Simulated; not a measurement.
# CdTe: strain and displacement

```
CELL_PARAMETERS angstrom
4.62467 0.00000 0.00000
-2.31233 4.00508 0.00000
0.00000 0.00000 10.49998
ATOMIC_POSITIONS crystal
Cd 0.00000 0.49363 0.66667
Cd 0.50637 0.50637 0.00000
Cd 0.49363 0.00000 0.33333
Te 0.00000 0.49712 0.16667
Te 0.50288 0.50288 0.50000
Te 0.49712 0.00000 0.83333
```

Atoms are numbered in the order listed.

The conventional cell has a = 4.625 Å, b = 4.625 Å, c = 10.500 Å, α = 90.00°, β = 90.00°, γ = 120.00°. Cd (atom 1) is surrounded by 4 Te at 2.89 to 2.91 Å. Te (atom 4) has 4 Cd at 2.89 to 2.91 Å as nearest neighbours.

Structure from Materials Project entry mp-1492 (possibly hypothetical), not relaxed further.

No spin–orbit coupling, which matters for the heavy atoms here.

Theory: DFT, PBE, all-electron LAPW, scalar-relativistic.

Numerical set-up: a Γ-centred 9×9×4 k mesh, Fermi–Dirac smearing of 0.03 eV, basis error target 0.5 meV/atom, no spin polarisation.

The unchanged cell is at -0.18 GPa.

In a metal, stresses and small energies carry noise from the k mesh.

x, y and z are the Cartesian axes of the cell as listed; fractional coordinates follow a strain, and an engineering shear is twice the off-diagonal strain component.

(1) One change gave: energy change +3 meV/atom; stress change (xx, yy, zz, yz, xz, xy) 0.03, 0.08, 0.07, 0.56, 0.54, 0.44 GPa, compression positive; change of the force on Cd3 (0.033, 0.118, 0.104) eV/Å. Which change was it?
A. equal xy, yz and zx engineering shear strains of +1 %
B. equal xy, yz and zx engineering shear strains of -3 %
C. equal xy, yz and zx engineering shear strains of -2 %
D. equal xy, yz and zx engineering shear strains of +2 %
E. equal xy, yz and zx engineering shear strains of +3 %
F. equal xy, yz and zx engineering shear strains of -1 %

Answers

(1) C. For equal xy, yz and zx engineering shear strains of +1 %: energy change under 1 meV/atom; stress change (xx, yy, zz, yz, xz, xy) 0.02, 0.01, 0.02, -0.26, -0.26, -0.21 GPa, compression positive; change of the force on Cd2 (0.064, -0.031, 0.023) eV/Å. For equal xy, yz and zx engineering shear strains of +3 %: energy change +6 meV/atom; stress change (xx, yy, zz, yz, xz, xy) 0.11, 0.12, 0.16, -0.76, -0.74, -0.59 GPa, compression positive; change of the force on Cd2 (0.195, -0.096, 0.065) eV/Å. For equal xy, yz and zx engineering shear strains of -3 %: energy change +7 meV/atom; stress change (xx, yy, zz, yz, xz, xy) 0.07, 0.17, 0.17, 0.85, 0.83, 0.68 GPa, compression positive; change of the force on Cd3 (0.052, 0.189, 0.165) eV/Å. For equal xy, yz and zx engineering shear strains of -1 %: energy change under 1 meV/atom; stress change (xx, yy, zz, yz, xz, xy) 0.00, 0.02, 0.02, 0.27, 0.27, 0.22 GPa, compression positive; change of the force on Cd3 (0.015, 0.055, 0.050) eV/Å. For equal xy, yz and zx engineering shear strains of +2 %: energy change +3 meV/atom; stress change (xx, yy, zz, yz, xz, xy) 0.05, 0.05, 0.07, -0.51, -0.50, -0.40 GPa, compression positive; change of the force on Cd2 (0.129, -0.063, 0.044) eV/Å.

Time and hardware: 7 timed runs behind this (inputs of 6 atoms) needed 2.6 to 9.5 min of wall time each (median 5.5 min), on 2 threads of various Intel Xeon processors. Launch command: `dft run input.yaml --threads 2 --pin off --max-ram 6144MiB --backend cpu --events-out ev --progress --plain --runs-dir out`. The hosts were shared, so the times are rough. The program was a development build.
